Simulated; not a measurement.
# V2O5: do the settings matter for the field gradients?

Cell: a Materials Project structure (computed, not necessarily an observed phase).

Space group P2_1/m (No. 11); a = 6.2873, b = 3.5539, c = 7.2174 Å, β = 90.14°.

| site | Wyckoff | site symmetry | x | y | z |
| --- | --- | --- | --- | --- | --- |
| V1 | 2e | m | 0.7418 | 0.2500 | 0.7245 |
| V3 | 2e | m | 0.1949 | 0.2500 | 0.9028 |
| O5 | 2e | m | 0.7403 | 0.7500 | 0.8087 |
| O7 | 2e | m | 0.0374 | 0.2500 | 0.7052 |
| O9 | 2e | m | 0.4409 | 0.2500 | 0.8262 |
| O11 | 2e | m | 0.1457 | 0.7500 | 0.9689 |
| O12 | 2e | m | 0.6799 | 0.2500 | 0.5118 |

One atom of each set is listed.

Reference run. Computed with an electronic-structure code: DFT, PBE, plane waves and PAW (field gradients read without the response of the frozen cores, which leaves them typically 4 to 6 % off), scalar-relativistic, 420 eV cutoff, Γ-centred 4×6×3 k-points, Fermi–Dirac smearing 0.02 eV.

Q: The input is changed as follows: `scf.eigensolver.kind`: not typed → davidson; `hamiltonian.hubbard`: not typed → {sites: [{species: V, l: d, u_eff: 5.0}], double_counting: amf}. What happens to V_zz (10²¹ V/m²) and η?

A: 

```csv
site,V_zz reference,η reference,V_zz changed,η changed
V1,4.39,0.63,4.83,0.75
V3,3.22,0.60,3.45,0.67
O5,3.07,0.78,-4.04,0.93
O7,-2.96,0.28,2.78,0.48
O9,-2.36,0.77,2.48,0.80
O11,5.35,0.24,5.38,0.27
O12,-3.31,0.35,-2.52,0.48
```

The largest change of V_zz along a kept axis is on O12, from -3.31 to -2.52. The whole tensor moves most on O7, by 1.78 along its most changed direction. In per cent, |V_zz| changes by +7 to +10 on V, -24 to +1 on O (all sites that start above 0.5, bar those whose gradient vanishes or changes sign or whose main axis turns by over 40°). On O5, O7, O9 the largest principal value lies along another axis in the second run, so the two V_zz can't be compared directly. SCF iterations: 12 and 17.

On the reference run: The largest force is 0.6 eV/Å, so the atoms aren't at the calculated equilibrium and relaxing them would move these values.

Cost: of two timed runs behind this (inputs of 14 atoms), the shorter took 15 s of wall time and the longer 31 s, on one thread of AMD EPYC 9R14 (Zen 4). Launch command: `dft run input.yaml --threads 1 --pin off --max-ram 3072MiB --backend cpu --events-out ev --progress --plain --runs-dir out`. The hosts were shared with other jobs. The program was a development build.
